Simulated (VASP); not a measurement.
# LiAu (Pm-3m) in VASP: notebook, part 2 of 2

VASP 6.6.1. The steps go on from the part before.

## (4) Single point, r2SCAN

This run uses another cell than the first one, of 15.25 Å³/atom, 1.040 times its volume.

POSCAR reads:

```
LiAu
1.0
    3.1245309171      0.0000000000      0.0000000000
    0.0000000000      3.1245309171      0.0000000000
    0.0000000000      0.0000000000      3.1245309171
Li Au
1 1
Direct
    0.0000000000      0.0000000000      0.0000000000
    0.5000000000      0.5000000000      0.5000000000
```

INCAR.step1 reads:

```
SYSTEM = LiAu
PREC     = Accurate       ! precision mode
ENCUT    = 520            ! plane-wave cutoff, eV
ISMEAR   = 1              ! smearing method
SIGMA    = 0.1            ! smearing width, eV
LREAL    = .False.        ! projectors in reciprocal space
LASPH    = .True.         ! aspherical terms in the spheres
NELM     = 100            ! most SCF steps
NBANDS   = 14             ! bands
GGA      = PE             ! functional
ALGO     = Normal         ! electronic algorithm
EDIFF    = 1E-4           ! SCF threshold, eV
LWAVE    = .True.         ! write WAVECAR
LCHARG   = .False.        ! write CHGCAR
```

INCAR.step2 reads:

```
SYSTEM = LiAu
PREC     = Accurate       ! precision mode
ENCUT    = 520            ! plane-wave cutoff, eV
EDIFF    = 1E-6           ! SCF threshold, eV
ISMEAR   = 1              ! smearing method
SIGMA    = 0.1            ! smearing width, eV
LREAL    = .False.        ! projectors in reciprocal space
LASPH    = .True.         ! aspherical terms in the spheres
NELM     = 100            ! most SCF steps
ALGO     = Normal         ! electronic algorithm
ISIF     = 2              ! what is computed and relaxed
LWAVE    = .False.        ! write WAVECAR
LCHARG   = .False.        ! write CHGCAR
METAGGA  = R2SCAN         ! meta-GGA
LMIXTAU  = .True.       
NBANDS   = 14             ! bands
ISTART   = 1
```

KPOINTS reads:

```
regular mesh
0
Gamma
  8 8 8
  0 0 0
```

Potentials or basis: VASP PAW PBE potentials, release 64 (Li_sv, Au).

Launch:

```bash
$ cat potpaw_PBE.64/Li_sv/POTCAR potpaw_PBE.64/Au/POTCAR > POTCAR
$ cp INCAR.step1 INCAR
$ mpirun -np 1 vasp_std > vasp.out
$ cp INCAR.step2 INCAR
$ mpirun -np 1 vasp_std > vasp.out
```

OUTCAR:

```text
SYSTEM = LiAu
   PREC = Accurate
   ENCUT = 520
   EDIFF = 1E-6
   ISMEAR = 1
   LREAL = .False.
   LASPH = .True.
   NELM = 100
   ISIF = 2
   METAGGA = R2SCAN
   ISTART = 1

 ion  position               nearest neighbor table
   1  0.000  0.000  0.000-   2 2.71   2 2.71   2 2.71   2 2.71   2 2.71   2 2.71   2 2.71   2 2.71

   2  0.500  0.500  0.500-   1 2.71   1 2.71   1 2.71   1 2.71   1 2.71   1 2.71   1 2.71   1 2.71

  LATTYP: Found a simple cubic cell.
 ALAT       =     3.1245309171

  Lattice vectors:
[... 599 lines left out ...]

  FORCE on cell =-STRESS in cart. coord.  units (eV):
  Direction    XX          YY          ZZ          XY          YZ          ZX
  --------------------------------------------------------------------------------------
  -------------------------------------------------------------------------------------
  Total       -0.4450540     -0.4450540     -0.4450540      0.0000000      0.0000000      0.0000000
  in kB      -23.3759239    -23.3759239    -23.3759239      0.0000000      0.0000000      0.0000000
  external PRESSURE =     -23.3759239 kB  Pullay stress =       0.0000000 kB

 VOLUME and BASIS-vectors are now :
 -----------------------------------------------------------------------------
  energy-cutoff  :      520.00
  volume of cell :       30.50
      direct lattice vectors                 reciprocal lattice vectors
     3.124530917  0.000000000  0.000000000     0.320048041  0.000000000  0.000000000
     0.000000000  3.124530917  0.000000000     0.000000000  0.320048041  0.000000000
     0.000000000  0.000000000  3.124530917     0.000000000  0.000000000  0.320048041

 POSITION                                       TOTAL-FORCE (eV/Angst)
 -----------------------------------------------------------------------------------
      0.00000      0.00000      0.00000         0.000000      0.000000      0.000000
      1.56227      1.56227      1.56227         0.000000      0.000000      0.000000
 -----------------------------------------------------------------------------------
    total drift:                                0.000000     -0.000000     -0.000000

  FREE ENERGIE OF THE ION-ELECTRON SYSTEM (eV)
  ---------------------------------------------------
  free  energy   TOTEN  =       -54.0762143057 eV

  energy  without entropy=      -54.0743066628  energy(sigma->0) =      -54.07557842
```

OSZICAR.step1:

```text
N       E                     dE             d eps       ncg     rms          rms(c)
DAV:   1     0.561980538785E+02    0.56198E+02   -0.62410E+03   996   0.962E+02
DAV:   2    -0.549233996884E+01   -0.61690E+02   -0.56797E+02  1226   0.191E+02
DAV:   3    -0.688784774961E+01   -0.13955E+01   -0.13869E+01  1238   0.265E+01
DAV:   4    -0.691278685069E+01   -0.24939E-01   -0.24935E-01  1168   0.390E+00
DAV:   5    -0.691329481696E+01   -0.50797E-03   -0.50795E-03  1182   0.494E-01    0.550E+00
DAV:   6    -0.624477968324E+01    0.66852E+00   -0.29644E+00  1076   0.122E+01    0.290E+00
DAV:   7    -0.622986525106E+01    0.14914E-01   -0.33996E-02  1124   0.161E+00    0.152E+00
DAV:   8    -0.622240738616E+01    0.74579E-02   -0.19118E-03  1190   0.336E-01    0.117E-01
DAV:   9    -0.622227969051E+01    0.12770E-03   -0.43909E-04  1224   0.162E-01    0.224E-02
DAV:  10    -0.622228352896E+01   -0.38384E-05   -0.70152E-06   580   0.224E-02
   1 F= -.62222835E+01 E0= -.62218832E+01  d E =-.120090E-02
```

Wall time 23 s (1 thread of Intel Xeon 6975P-C (Granite Rapids), shared host); peak memory 0.15 GiB.

What came out:

```
Free energy            : -54.0762 eV
Band gap on the k mesh : none (metal or under the smearing width)
```

Caveat: the cutoff is under 1.25 times the usual one of these potentials, so pressure, stress and relaxed cells hold a basis-set (Pulay) error; the PAW data sets were made with another functional, which shifts forces and pressure a little. The run has no spin-orbit coupling, so splittings on Au are missing.

## (5) Overview

```tsv
cell	gap on the mesh (eV)
Pm-3m, 14.67 Å³/atom	none
Pm-3m, 15.55 Å³/atom	none
Pm-3m, 15.25 Å³/atom	none
```

Alike in all rows: task single point; level r2SCAN; potentials or basis VASP PAW PBE potentials, release 64 (Li_sv, Au); no spin polarisation; k mesh 8 × 8 × 8; cutoff (eV) 520; smearing methfessel-paxton 0.1 eV.

Every run on the cell as given and a fine mesh finds a metal.

Caveats: the cutoff is under 1.25 times the usual one of these potentials, so pressure, stress and relaxed cells hold a basis-set (Pulay) error; the PAW data sets were made with another functional, which shifts forces and pressure a little.

Total energies depend on the potentials used, so only differences within one code and one set of settings carry meaning.
